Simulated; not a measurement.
## CaPb₃: checking dH/dP = V

All numbers below come from DFT PBEsol, scalar-relativistic, plane waves, PAW. (420 eV cutoff, 10×10×10 k-mesh, Gaussian smearing of 0.10 eV, no spin polarisation)

Reference structure (relaxed):

```yaml
crystal:
  lattice:
    - [4.86150, 0.00000, 0.00000]
    - [0.00000, 4.86150, 0.00000]
    - [0.00000, 0.00000, 4.86150]
  atoms:
    - { symbol: Ca, position: [0.00000, 0.00000, 0.00000] }
    - { symbol: Pb, position: [0.00000, 0.50000, 0.50000] }
    - { symbol: Pb, position: [0.50000, 0.00000, 0.50000] }
    - { symbol: Pb, position: [0.50000, 0.50000, 0.00000] }
```

Cell and atoms were relaxed at each target pressure within the start's symmetry (Pm-3m), at zero temperature; other phases can be more stable under pressure. H = E + PV with P the target; E is the free energy at the smearing used, whose derivative the pressure is, per atom and counted from zero pressure.

Spin–orbit coupling is left out, which can shift energies with elements as heavy as these.

| P (GPa) | V (Å³/atom) | E − E0 (meV) | H − H0 (meV) |
| --- | --- | --- | --- |
| 0 | 28.724 | 0.0 | 0.0 |
| 2 | 27.572 | 6.9 | 351.0 |
| 5 | 26.208 | 36.0 | 853.9 |
| 10 | 24.517 | 113.8 | 1644.0 |
| 20 | 22.256 | 319.5 | 3097.8 |
| 40 | 19.646 | 792.1 | 5696.9 |

Question: Thermodynamics gives dH/dP = V along a relaxed path. Integrate V over P by the trapezoid rule and compare with the computed enthalpies.

Answer: With 1 eV/Å³ = 160.22 GPa, each step adds the mean volume times ΔP / 160.22:
```
P (GPa)  ∫V dP (meV) H − H0 (meV) difference (meV)
      2        351.4         351.0               0.3
      5        854.9         853.9               1.0
     10       1646.4        1644.0               2.4
     20       3106.0        3097.8               8.3
     40       5721.4        5696.9              24.4
```

V(P) curves upward, so the trapezoid rule runs high; integrating a smooth curve through the same points (P as a polynomial of degree 4 in ln V) puts that excess at about 24.4 meV at 40 GPa, against the 24.4 meV found.

Question: At 40 GPa, how much of the enthalpy change is stored energy and how much is the PV term?

Answer: E rises by 792 meV/atom and PV is 40 × 19.646 / 160.22 = 4905 meV/atom, so PV makes 86 % of ΔH. So between rival structures at high pressure a small difference in volume can outweigh the difference in energy: 1 % of this volume is worth 49.0 meV/atom at this pressure.

Question: What bulk modulus do the lowest pressures give?

Answer: From the pressures that the runs reached, -1.97 GPa (30.207 Å³) and 1.98 GPa (27.572 Å³), B = −ΔP/Δln V = 3.95 / 0.0913 = 43 GPa, a mean over that range.

Timing: 7 of the runs behind this (inputs of 4 atoms) took 33 to 42 s of wall time each (median 38 s), on one thread of Arm Neoverse V2 or Intel Xeon Platinum 8488C (Sapphire Rapids). Among them: PBEsol cell relaxation, 42 s. Launch command: `dft run input.yaml --threads 1 --pin off --max-ram 2560MiB --backend cpu --events-out ev --progress --plain --runs-dir out`. The hosts were shared, and the program was a development build.
